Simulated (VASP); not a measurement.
# BN: X-ray absorption by the Bethe-Salpeter equation

BN, F-43m (no. 216), 2 atoms in the cell. PBE, X-ray absorption, Bethe-Salpeter equation; PAW potentials N_GW, B_GW (PBE set).

Element with the hole: N; Shell: 1s.

## Input

INCAR.step1:
```
SYSTEM = BN
GGA = PE
PREC = Normal
ENCUT = 450
EDIFF = 1E-8
ISMEAR = 0
SIGMA = 0.01
LASPH = .TRUE.
LCHARG = .FALSE.
LWAVE = .TRUE.
ALGO = Normal
```

INCAR.step2, as INCAR.step1 but for:
```
- ALGO = Normal
+ ALGO = Exact
+ NELM = 1
+ NBANDS = 104
+ LOPTICS = .TRUE.
+ ISTART = 1
```

INCAR.step3:
```
SYSTEM = BN
GGA = PE
PREC = Normal
ENCUT = 450
EDIFF = 1E-8
ISMEAR = 0
SIGMA = 0.01
LASPH = .TRUE.
LCHARG = .FALSE.
LWAVE = .TRUE.
ALGO = EVGW0
NELMGW = 1
NBANDS = 104
ENCUTGW = 200
NOMEGA = 48
PRECFOCK = Fast
ISTART = 1
NBANDSGW = 24
KPAR = 4
```

INCAR.step4:
```
SYSTEM = BN
GGA = PE
PREC = Normal
ENCUT = 450
EDIFF = 1E-8
ISMEAR = 0
SIGMA = 0.01
LASPH = .TRUE.
LCHARG = .FALSE.
LWAVE = .FALSE.
ALGO = BSE
NBANDS = 104
ENCUTGW = 200
NBANDSO = 0
NBANDSV = 20
ICORELEVEL = 2
CLNT = 1
CLN = 1
CLL = 0
CH_AMPLIFICATION = 1000.0
PRECFOCK = Fast
ISTART = 1
ANTIRES = 0
CSHIFT = 0.3
IBSE = 2
```

KPOINTS:
```
Automatic mesh
0
Gamma
  6 6 6
  0 0 0
```

POSCAR:
```
BN
1.0
    0.0000000000      1.8130010000      1.8130010000
    1.8130010000      0.0000000000      1.8130010000
    1.8130010000      1.8130010000      0.0000000000
N B
1 1
Direct
    0.2500000000      0.2500000000      0.2500000000
    0.0000000000      0.0000000000      0.0000000000
```

Commands (each step's output is kept before the next begins):
```
cat potpaw_PBE.64/N_GW/POTCAR potpaw_PBE.64/B_GW/POTCAR > POTCAR
cp INCAR.step1 INCAR
mpirun -np 4 vasp_std > vasp.out
cp INCAR.step2 INCAR
mpirun -np 4 vasp_std > vasp.out
cp INCAR.step3 INCAR
mpirun -np 4 vasp_std > vasp.out
cp INCAR.step4 INCAR
mpirun -np 4 vasp_std > vasp.out
```

## Result

- Onset on the program's own scale (eV): 398.9
- Main peak above the onset (eV): 1.6

Peaks of the broadened spectrum:

| Above the onset (eV) | Height relative to the largest peak |
|---|---|
| 1.6 | 1.00 |
| 4.3 | 0.87 |
| 7.7 | 0.56 |
| 12.1 | 0.29 |
| 19.6 | 0.18 |

Spectrum, largest value 1:

| Energy from the onset (eV) | Intensity |
|---|---|
| -3 | 0.03 |
| -2 | 0.07 |
| -1 | 0.21 |
| 0 | 0.48 |
| 1 | 0.92 |
| 2 | 0.97 |
| 3 | 0.80 |
| 4 | 0.86 |
| 5 | 0.77 |
| 6 | 0.51 |
| 7 | 0.47 |
| 8 | 0.55 |
| 9 | 0.33 |
| 10 | 0.25 |
| 11 | 0.27 |
| 12 | 0.29 |
| 13 | 0.24 |
| 14 | 0.12 |
| 15 | 0.07 |
| 16 | 0.05 |
| 17 | 0.05 |
| 18 | 0.10 |
| 19 | 0.17 |
| 20 | 0.18 |

The onset is where the spectrum, broadened by 0.6 eV, first reaches half the height of its first peak; its absolute energy rests on the level of a frozen core, so only differences between like runs count.

VASP 6.6.1 took 90 s on 4 cores (Intel Xeon Platinum 8559C (Emerald Rapids)), a shared host.
